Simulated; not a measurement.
Choice of functional: CaSe

```xyz
2
Lattice="0.0000 2.9560 2.9560 2.9560 0.0000 2.9560 2.9560 2.9560 0.0000" Properties=species:S:1:pos:R:3 pbc="T T T"
Ca    0.0000    0.0000    0.0000
Se    2.9560    2.9560    2.9560
```

Atoms are numbered in the order listed.

The cell is COD entry 1010880, as deposited and not checked against the literature; nothing was relaxed. It is an old determination, and later ones may differ.

One fixed cell is solved with several functionals by LAPW (all electrons), scalar-relativistically. A positive pressure means that the functional wants a larger cell.

Settings: a Γ-centred 7×7×7 k mesh, Fermi–Dirac smearing of 0.01 eV, basis error target 1 meV/atom, no spin polarisation.

Problem. One of the runs gave P (GPa) = 0.61, gap over the k mesh and a high-symmetry path (eV) = 2.49, lowest level at Γ above −25 eV, from the valence-band top or, without a gap, the Fermi level (eV) = -21.42. Which setting was it?
A. PBE
B. PBEsol
C. r²SCAN
D. LDA

Solution. C. The full set:
| setting | P (GPa) | gap over the k mesh and a high-symmetry path (eV) | lowest level at Γ above −25 eV, from the valence-band top or, without a gap, the Fermi level (eV) |
| --- | --- | --- | --- |
| PBE | 1.17 | 2.03 | -20.75 |
| LDA | -3.12 | 1.87 | -20.59 |
| PBEsol | -1.10 | 1.93 | -20.62 |
| r²SCAN | 0.61 | 2.49 | -21.42 |

Timing: 4 timed runs behind this (inputs of 2 atoms) took 4.9 to 7.7 s of wall time each, on one thread (processor not recorded). The program was a development build.
